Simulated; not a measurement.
TlBiS2 (from a published structure), relaxed with r2SCAN+rVV10. It is trigonal, R-3m (No. 166); conventional cell a = 4.097 Å, c = 22.046 Å, 26.71 Å³ an atom. Tl has 6 S at 3.17 Å; Bi has 6 S at 2.84 Å; S has 3 Bi at 2.84 Å and 3 Tl at 3.17 Å.

3 runs of the program on this cell differ in the functional (and in the settings that go with it). Levels are in eV from each run's valence top; v1 is the last filled band, c1 the first empty one.

Run A, mean stress +1.0 GPa (compression positive):
```tsv
point	v2	v1	c1	c2
Γ	-1.80	0.00	0.62	2.11
T	-1.76	-0.72	1.45	2.37
H₂	-1.76	-1.31	2.55	2.56
L	-2.14	-2.13	2.62	2.93
```

Run B, mean stress -2.5 GPa (compression positive):
```tsv
point	v2	v1	c1	c2
Γ	-1.58	0.00	0.26	1.85
T	-1.68	-0.72	1.19	2.11
H₂	-1.66	-1.27	2.20	2.23
L	-2.10	-1.95	2.30	2.61
```

Run C, mean stress +2.0 GPa (compression positive):
```tsv
point	v2	v1	c1	c2
Γ	-1.64	0.00	0.39	1.93
T	-1.72	-0.71	1.27	2.19
H₂	-1.66	-1.27	2.30	2.34
L	-2.08	-1.99	2.38	2.72
```

Question: Match the runs to LDA, PBE, r2SCAN.

Answer: A is r2SCAN, B is LDA, C is PBE. In order of the gap: LDA 0.26, PBE 0.39, r2SCAN 0.62 eV.

No spin polarisation; the structure comes from an open crystallographic database, the properties from the calculation.

Spin-orbit coupling is left out; in compounds of Pb, Bi, Tl or Hg it can lower a gap by up to about 1 eV, split its edges or invert the bands.

Time and hardware: 5 timed runs behind this (inputs of 4 atoms) took 2.8 to 35 s of wall time each (median 6.7 s), on 2 threads (processor not recorded). For example: LDA single point, 2.8 s; PBE band structure, 5.6 s; r2SCAN single point, 11 s; r2SCAN+rVV10 relaxation, 35 s. This isn't a like-for-like benchmark. The program was a development build.
